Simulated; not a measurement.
VO2:

```
CELL_PARAMETERS angstrom
2.51207 -1.53360 0.00000
2.51207 1.53360 0.00000
-1.55291 0.00000 4.80323
ATOMIC_POSITIONS crystal
V 0.00000 0.00000 0.00000
O 0.26167 0.26167 0.79892
O 0.73833 0.73833 0.20108
```

The cell comes from a database or a generator and needn't be the stable form of this composition.

Base run:

| Quantity | Value |
| --- | --- |
| Program | unnamed code |
| Functional | PBEsol |
| Potentials or basis | built-in PAW |
| Cutoff | 420 eV (not typed: the program's choice for these potentials) |
| k mesh | 10 × 10 × 6 |
| Occupations | fermi-dirac, width 0.05 eV |
| Spin | collinear spin, ferromagnetic start |
| Starting moments | [2.0, 0.0, 0.0] μB |

Its results: band gap on the k mesh none (metal or under the smearing width); pressure -13.1 GPa; net moment 1.00 μB per cell; site moments V +0.81; O -0.04 μB; largest force 0.799 eV/Å.

Q: The run is repeated on the same cell with these changes: functional from PBEsol to BLYP. What comes out?

A: Band gap on the k mesh none (metal or under the smearing width); pressure -2.5 GPa; net moment 1.00 μB per cell; site moments V +0.82; O -0.03 μB; largest force 0.342 eV/Å.

BLYP binds less tightly than PBEsol, so the same cell stands under more pressure.

Caveats: semilocal functionals often make such compounds metallic where correlation or magnetic order opens a gap, which also shifts bond lengths; the PAW data sets come from PBE, with cores solved anew for the run's functional, which leaves a small shift of forces and pressure.

Wall-clock times with 3 atoms in the input: BLYP band structure, 26 s; PBEsol band structure, 28 s. They ran on 2 threads of Intel Xeon at 2.5 GHz (Skylake/Cascade Lake). Launch command: `dft run input.yaml --threads 2 --pin off --max-ram 5632MiB --backend cpu --events-out ev --progress --plain --runs-dir out`. This isn't a like-for-like benchmark. The hosts were shared with other jobs. The program was a development build.
